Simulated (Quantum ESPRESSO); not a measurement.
The system is GdZn.

```
CELL_PARAMETERS angstrom
3.61800 0.00000 0.00000
0.00000 3.61800 0.00000
0.00000 0.00000 3.61800
ATOMIC_POSITIONS crystal
Gd 0.00000 0.00000 0.00000
Zn 0.50000 0.50000 0.50000
```

| Quantity | Value |
| --- | --- |
| Program | Quantum ESPRESSO 7.5 |
| Task | single point |
| Functional | PBEsol |
| Potentials or basis | SSSP 1.3 efficiency PBE |
| Cutoff | 748 eV |
| Density cutoff | 5987 eV |
| k mesh | 7 × 7 × 7 |
| Occupations | fermi-dirac, width 0.05 eV |
| Spin | collinear spin, ferromagnetic start |
| Starting moments | [7.0, 0.0] μB |

On this cell: pressure -3.9 GPa; largest force zero by symmetry; net moment 7.46 μB per cell; site moments Gd +7.13; Zn +0.03 μB; band gap on the k mesh none (metal or under the smearing width).

The same run follows on a disturbed copy (atoms moved at random, drawn with an rms of 0.05 Å):

```
Gd Zn
1.0
     3.61800    0.00000    0.00000
     0.00000    3.61800    0.00000
     0.00000    0.00000    3.61800
Gd Zn
1 1
Direct
  0.00668 0.00107 0.01219
  0.50884 0.49561 0.49543
```

What does the disturbed cell give?

The energy (extrapolated to zero smearing) moves by +2.5 meV/atom; pressure -3.8 GPa; largest force 0.154 eV/Å; net moment 7.46 μB per cell; site moments Gd +7.12; Zn +0.03 μB; band gap on the k mesh none (metal or under the smearing width).

Forces on the atoms (eV/Å):
```
Gd   0.019 -0.048 -0.146
Zn  -0.019  0.048  0.146
```

Caveats: the potentials were made for another functional, which shifts forces and pressure; spin-orbit coupling is left out, which moves the levels of the heavy elements; without U or exact exchange the f levels are misplaced, which can close gaps and shift moments and volumes.

Time and hardware: of two timed runs behind this (PBEsol single point; inputs of 2 atoms), the shorter took 66 s of wall time and the longer 3.9 min, on 2 MPI ranks of Arm Neoverse V2. Launch command of the longer: `OMP_NUM_THREADS=1 mpirun -n 2 pw.x -nk 2 -in pw.in > pw.out`. The hosts were shared with other jobs, which can slow a run.
